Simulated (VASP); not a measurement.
MgO2:

```xyz
12
Lattice="4.8286 0.0000 0.0000 0.0000 4.8286 0.0000 0.0000 0.0000 4.8286" Properties=species:S:1:pos:R:3 pbc="T T T"
Mg    0.0000    0.0000    0.0000
Mg    2.4143    0.0000    2.4143
Mg    2.4143    2.4143    0.0000
Mg    0.0000    2.4143    2.4143
O     2.8461    4.3968    0.4318
O     4.3968    0.4318    2.8461
O     0.4318    2.8461    4.3968
O     1.9825    1.9825    1.9825
O     2.8461    2.8461    2.8461
O     4.3968    1.9825    0.4318
O     0.4318    4.3968    1.9825
O     1.9825    0.4318    4.3968
```

The cell is a database's computed one.

- Program: VASP 6.6.1
- Task: relaxation of cell and atoms
- Functional: RPBE
- Dispersion: D3
- Potentials or basis: VASP PAW PBE potentials, release 64 (Mg, O)
- Cutoff: 600 eV
- k mesh: 6 × 6 × 6
- Occupations: fermi-dirac, width 0.05 eV
- Spin: no spin polarisation

At the start: pressure 6.8 GPa; volume 9.38 Å³/atom.

Where does the relaxation end?

Over 5 steps the energy falls by 8.9 meV/atom and the volume is 9.82 Å³/atom (+4.7 %); space group Pa-3 (No. 205, to 0.05 Å).

Step by step:
```
step  energy change (eV)  largest force (eV/Å)  pressure (GPa)  volume (Å³)
   1              0.0000                0.2381            6.78       112.58
   2             -0.0662                0.5773           -2.25       119.18
   3             -0.0928                0.3176            0.70       116.79
   4             -0.1040                0.1418           -0.27       118.35
   5             -0.1066                0.0003            0.01       117.88
```

Final structure:
```
Mg O
1.0
     4.90322    0.00000    0.00000
     0.00000    4.90322    0.00000
     0.00000    0.00000    4.90322
Mg O
4 8
Direct
  0.00000 0.00000 0.00000
  0.50000 0.00000 0.50000
  0.50000 0.50000 0.00000
  0.00000 0.50000 0.50000
  0.58926 0.91074 0.08926
  0.91074 0.08926 0.58926
  0.08926 0.58926 0.91074
  0.41074 0.41074 0.41074
  0.58926 0.58926 0.58926
  0.91074 0.41074 0.08926
  0.08926 0.91074 0.41074
  0.41074 0.08926 0.91074
```

Caveat: the PAW data sets were made with another functional, which shifts forces and pressure a little.

Run time: the RPBE+D3 cell relaxation behind this (12 atoms in its input) needed 5.5 min on one MPI rank of Intel Xeon Platinum 8375C (Ice Lake). Command: `mpirun -np 1 vasp_std > vasp.out`. The host was shared, so the time is rough.
